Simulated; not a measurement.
Debugging a ranking of polymorphs by energy of 2 structures of TiAl (the Python package of the program (0.2.0)).

`polymorphs_tial.py`
```python
"""Polymorphs of TiAl, after relaxing cells and atoms."""

import warnings

import dft
import numpy as np
import spglib

FUNCTIONAL = "PBEsol"
K_SPACING = 0.14
OCCUPATIONS = "fermi_dirac"
SIGMA = 0.05

PHASES = {
    "P4/mmm": (
        [[2.8373, 0.0, 0.0], [0.0, 2.8373, 0.0], [0.0, 0.0, 4.0591]],
        [
            ("Ti", [0.0, 0.0, 0.0]),
            ("Al", [0.5, 0.5, 0.5]),
        ],
    ),
    "P-6m2": (
        [[2.86726223, 0.0, 0.0], [-1.43363112, 2.48312193, 0.0], [0.0, 0.0, 4.678083]],
        [
            ("Ti", [0.0, 0.0, 0.0]),
            ("Al", [1 / 3, 2 / 3, 0.5]),
        ],
    ),
}


def build(vectors, sites):
    crystal = dft.Crystal(lattice=dft.Lattice.of(vectors))
    for symbol, position in sites:
        crystal = crystal.atom(symbol, position)
    return crystal


def compute(name, crystal):
    calc = crystal.calculation()
    calc = calc.basis(19 * dft.Ha)
    calc = calc.functional(FUNCTIONAL)
    calc.kpoints(spacing=K_SPACING)
    calc = calc.occupations(OCCUPATIONS, width=SIGMA)
    calc = calc.stress()
    calc = calc.band_table()
    calc = calc.relax(force_tolerance=0.03, max_steps=30, cell=True)
    return calc.run()


def volume_per_atom(outcome):
    return abs(np.linalg.det(outcome.lattice.cell_ang)) / len(outcome.lattice.sites)


def pressure_gpa(outcome):
    return float(np.trace(outcome.report["stress_gpa"]) / 3)


def space_group(outcome):
    sites = outcome.report["lattice"]["sites"]
    kinds = sorted({site["symbol"] for site in sites})
    cell = (outcome.lattice.cell_ang, [site["position_frac"] for site in sites], [kinds.index(site["symbol"]) for site in sites])
    return spglib.get_spacegroup(cell, symprec=0.01)

warnings.simplefilter("ignore", dft.DeckWarning)

phases = {name: build(*cell) for name, cell in PHASES.items()}

done = {}
for name, crystal in phases.items():
    try:
        done[name] = compute(name, crystal)
    except dft.NonConvergedError as error:
        print(name, "did not converge:", str(error)[:120])

energy = {name: o.report["energy_sigma0_ev"] / len(o.lattice.sites) for name, o in done.items()}
lowest = min(energy.values())
rows = [(name, len(o.lattice.sites), 1000 * (energy[name] - lowest), volume_per_atom(o), pressure_gpa(o), space_group(o)) for name, o in done.items()]
rows.sort(key=lambda row: row[2])
print("     phase       atoms  dE (meV/atom)  V (A^3/atom)     P (GPa)  space group")
for row in rows:
    print(f"{str(row[0]):>10}  {row[1]:10d}  {row[2]:13.1f}  {row[3]:12.3f}  {row[4]:10.2f}  {str(row[5]):>11}")
print("lowest in energy:", rows[0][0])
```

Output of `python polymorphs_tial.py`:
```text
Traceback (most recent call last):
  File "polymorphs_tial.py", line 72, in <module>
    done[name] = compute(name, crystal)
                 ~~~~~~~^^^^^^^^^^^^^^^
  File "polymorphs_tial.py", line 48, in compute
    return calc.run()
           ~~~~~~~~^^
  ...
dft.errors.InputError: no k-points: add .kpoints(mesh), or .kpoints with spacing=, density= or length=, or points= for k-points listed one by one  [kpoints.mp_grid]
```
(Library frames cut from the traceback.)

Why does it end like this?

The fault: each step returns a new calculation, and this one's result is thrown away. The correction:

```diff
--- before
+++ after
@@ -42,3 +42,3 @@
     calc = calc.functional(FUNCTIONAL)
-    calc.kpoints(spacing=K_SPACING)
+    calc = calc.kpoints(spacing=K_SPACING)
     calc = calc.occupations(OCCUPATIONS, width=SIGMA)
```

With that change:

```console
$ python polymorphs_tial.py
     phase       atoms  dE (meV/atom)  V (A^3/atom)     P (GPa)  space group
    P4/mmm           2            0.0        15.776       -0.00  P4/mmm (123)
     P-6m2           2          159.3        16.228       -0.00  P-6m2 (187)
lowest in energy: P4/mmm
```

Caveats:
- Pressure is positive in compression.
- The cells come from databases of deposited and of computed structures, and not all need be stable phases.
- The ranking holds among these structures alone, at zero temperature; the ground state may be another structure. Differences under 10 to 15 meV an atom lie within the error of mesh and functional.
- Run time: 2.3 min on 1 thread of Arm Neoverse V1 (shared host), peak memory 0.58 GiB.
